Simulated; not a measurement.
Crystal: BaFeO3.

```
Ba Fe O
1.0
     4.02000    0.00000    0.00000
     0.00000    4.02000    0.00000
     0.00000    0.00000    4.02000
Ba Fe O
1 1 3
Direct
  0.00000 0.00000 0.00000
  0.50000 0.50000 0.50000
  0.50000 0.00000 0.50000
  0.00000 0.50000 0.50000
  0.50000 0.50000 0.00000
```

| Item | Value |
| --- | --- |
| Program | unnamed code |
| Task | relaxation of cell and atoms |
| Functional | r2SCAN |
| Potentials or basis | built-in PAW |
| Cutoff | 500 eV (not typed: the program's choice for these potentials) |
| k mesh | 7 × 7 × 7 |
| Occupations | fermi-dirac, width 0.05 eV |
| Spin | collinear spin, ferromagnetic start |
| Starting moments | [0.0, 3.0, 0.0, 0.0, 0.0] μB |

At the start: volume 12.99 Å³/atom.

How do energy, volume and symmetry change on relaxing?

It ends after 5 steps and the volume is 12.22 Å³/atom (-6.0 %); space group Pm-3m (No. 221, to 0.05 Å); moment 3.99 μB per cell.

Step by step:
| step | energy change (eV) | largest force (eV/Å) | volume (Å³) |
| --- | --- | --- | --- |
| 1 | 0.0000 | 0.0000 | 64.96 |
| 2 | -0.1107 | 0.0000 | 61.47 |
| 3 | -0.1121 | 0.0000 | 61.05 |
| 4 | -0.1121 | 0.0000 | 61.09 |
| 5 | -0.1094 | 0.0000 | 61.09 |

Final structure:
```xyz
5
Lattice="3.9385 0.0000 0.0000 0.0000 3.9385 0.0000 0.0000 0.0000 3.9385" Properties=species:S:1:pos:R:3 pbc="T T T"
Ba    0.0000    0.0000    0.0000
Fe    1.9692    1.9692    1.9692
O     1.9692    0.0000    1.9692
O     0.0000    1.9692    1.9692
O     1.9692    1.9692    0.0000
```

Caveat: the magnetic or orbital state may not be the lowest; the plane-wave basis is chosen anew once the cell has moved, so the energies of steps on either side of that aren't comparable; a cell with one magnetic atom can't hold antiferromagnetic order, which such compounds often take; the PAW data sets come from PBE, with cores solved anew for the run's functional, which leaves a small shift of forces and pressure.

Cost: a run of the r2SCAN cell relaxation behind this (5 atoms in its input) took 63 s on one thread of Intel Xeon at 2.3 GHz, with a peak memory of 0.6 GiB. Command: `dft run input.yaml --threads 1 --pin off --max-ram 3584MiB --backend cpu --events-out ev --progress --plain --runs-dir out`. The host was shared with other jobs. The program was a development build.
